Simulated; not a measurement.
# Two inputs for CaMg3Si4O12

This input was run with an electronic-structure code:

```yaml
crystal:
  lattice:
    - [4.939389, -4.497634, 0.0]
    - [4.939389, 4.497634, 0.0]
    - [-1.61887, 0.0, 5.064398]
  atoms:
    - { symbol: Ca, position: [0.700297, 0.299703, 0.5] }
    - { symbol: Mg, position: [0.093394, 0.906606, 0.5] }
    - { symbol: Mg, position: [0.904648, 0.095352, 0.0] }
    - { symbol: Mg, position: [0.254379, 0.745621, 0.0] }
    - { symbol: Si, position: [0.200407, 0.383145, 0.500318] }
    - { symbol: Si, position: [0.616855, 0.799593, 0.499682] }
    - { symbol: Si, position: [0.80444, 0.6167, 0.007348] }
    - { symbol: Si, position: [0.3833, 0.19556, 0.992652] }
    - { symbol: O, position: [0.028605, 0.209435, 0.398061] }
    - { symbol: O, position: [0.790565, 0.971395, 0.601939] }
    - { symbol: O, position: [0.976102, 0.791809, 0.105421] }
    - { symbol: O, position: [0.208191, 0.023898, 0.894579] }
    - { symbol: O, position: [0.132331, 0.619773, 0.610295] }
    - { symbol: O, position: [0.380227, 0.867669, 0.389705] }
    - { symbol: O, position: [0.88932, 0.384028, 0.923325] }
    - { symbol: O, position: [0.615972, 0.11068, 0.076675] }
    - { symbol: O, position: [0.336344, 0.364875, 0.264193] }
    - { symbol: O, position: [0.635125, 0.663656, 0.735807] }
    - { symbol: O, position: [0.674532, 0.625034, 0.242162] }
    - { symbol: O, position: [0.374966, 0.325468, 0.757838] }
kpoints:
  mp_grid: { grid: [3, 3, 4] }
scf:
  occupations: { method: fermi_dirac, width: 0.02 }
  eigensolver: { kind: davidson }
hamiltonian:
  xc: pbe
  pseudopotentials: { kind: paw }
output:
  forces: true
  stress: true
  populations: true
  efg:
    quadrupole_moments_barn: { Ca: -0.0408, Mg: 0.1994, O: -0.02558 }
    contact_densities: true
basis:
  ecutrho_ratio: 9
```

```sh
dft run input.yaml --threads 1 --pin off --max-ram 2560MiB --backend cpu --events-out ev --progress --plain --runs-dir out
```

It converged. Of its output the block on the nuclei alone is shown, without the SCF iterations, energies, forces and stress (one atom of each set):

```
--- PAW observables at the nuclei: V_zz in 10²¹ V/m², potentials from the cell's mean, atoms counted from 1 ---
  atom   1  Ca V_zz =    +4.770700   η = 0.8708   by run symmetry: allowed   C_q = -4.7065 MHz
            electrostatic potential = -2214.926767 V   contact ρ = 41252.931641 e/Å³
  atom   2  Mg V_zz =    -0.831915   η = 0.5907   by run symmetry: allowed   C_q = -4.0111 MHz
            electrostatic potential = -1102.673700 V   contact ρ = 7795.768275 e/Å³
  atom   3  Mg V_zz =    -0.507788   η = 0.1450   by run symmetry: allowed   C_q = -2.4483 MHz
            electrostatic potential = -1102.825525 V   contact ρ = 7795.788662 e/Å³
  atom   4  Mg V_zz =    -2.656710   η = 0.3051   by run symmetry: allowed   C_q = -12.8093 MHz
            electrostatic potential = -1101.708165 V   contact ρ = 7796.126956 e/Å³
  atom   5  Si V_zz =    -4.327230   η = 0.3595   by run symmetry: allowed
            electrostatic potential = -1357.443473 V   contact ρ = 12802.636459 e/Å³
  atom   7  Si V_zz =    -3.610080   η = 0.4055   by run symmetry: allowed
            electrostatic potential = -1357.499025 V   contact ρ = 12802.544463 e/Å³
  atom   9  O  V_zz =    +5.571894   η = 0.2593   by run symmetry: allowed   C_q = -3.4463 MHz
            electrostatic potential = -622.179753 V   contact ρ = 2155.082951 e/Å³
  atom  11  O  V_zz =    +5.191340   η = 0.1877   by run symmetry: allowed   C_q = -3.2110 MHz
            electrostatic potential = -621.869831 V   contact ρ = 2154.676403 e/Å³
  atom  13  O  V_zz =    +5.747689   η = 0.4516   by run symmetry: allowed   C_q = -3.5551 MHz
            electrostatic potential = -622.327852 V   contact ρ = 2155.213595 e/Å³
  atom  15  O  V_zz =    +5.515574   η = 0.1078   by run symmetry: allowed   C_q = -3.4115 MHz
            electrostatic potential = -622.683981 V   contact ρ = 2155.452919 e/Å³
  atom  17  O  V_zz =    +8.851025   η = 0.0490   by run symmetry: allowed   C_q = -5.4746 MHz
            electrostatic potential = -621.138273 V   contact ρ = 2154.387446 e/Å³
  atom  19  O  V_zz =    +8.189906   η = 0.2896   by run symmetry: allowed   C_q = -5.0656 MHz
            electrostatic potential = -621.258363 V   contact ρ = 2154.492086 e/Å³
```

Problem. Can these gradients be trusted, and how do they compare with a run on standard settings?

Solution. They agree with the standard run. Against the standard input the change is `basis.ecutrho_ratio`: not typed → 9; `scf.eigensolver.kind`: not typed → davidson. A site carries the number of its first atom; V_zz in 10²¹ V/m².

```json
{"site": "Ca", "atom": "1", "V_zz standard": "4.77", "η standard": "0.87", "V_zz here": "4.77", "η here": "0.87"}
{"site": "Mg2", "atom": "2", "V_zz standard": "-0.83", "η standard": "0.59", "V_zz here": "-0.83", "η here": "0.59"}
{"site": "Mg3", "atom": "3", "V_zz standard": "-0.51", "η standard": "0.14", "V_zz here": "-0.51", "η here": "0.14"}
{"site": "Mg4", "atom": "4", "V_zz standard": "-2.66", "η standard": "0.31", "V_zz here": "-2.66", "η here": "0.31"}
{"site": "Si5", "atom": "5", "V_zz standard": "-4.33", "η standard": "0.36", "V_zz here": "-4.33", "η here": "0.36"}
{"site": "Si7", "atom": "7", "V_zz standard": "-3.61", "η standard": "0.41", "V_zz here": "-3.61", "η here": "0.41"}
{"site": "O9", "atom": "9", "V_zz standard": "5.57", "η standard": "0.26", "V_zz here": "5.57", "η here": "0.26"}
{"site": "O11", "atom": "11", "V_zz standard": "5.19", "η standard": "0.19", "V_zz here": "5.19", "η here": "0.19"}
{"site": "O13", "atom": "13", "V_zz standard": "5.74", "η standard": "0.45", "V_zz here": "5.75", "η here": "0.45"}
{"site": "O15", "atom": "15", "V_zz standard": "5.51", "η standard": "0.11", "V_zz here": "5.52", "η here": "0.11"}
{"site": "O17", "atom": "17", "V_zz standard": "8.85", "η standard": "0.05", "V_zz here": "8.85", "η here": "0.05"}
{"site": "O19", "atom": "19", "V_zz standard": "8.19", "η standard": "0.29", "V_zz here": "8.19", "η here": "0.29"}
```

No V_zz moves by more than 0.01. SCF iterations: 7 and 7.

Of two timed runs behind this (inputs of 20 atoms), the shorter needed 17 s of wall time and the longer 23 s, on one thread of AMD EPYC 9R45 (Zen 5). The hosts were shared, and the program was a development build.
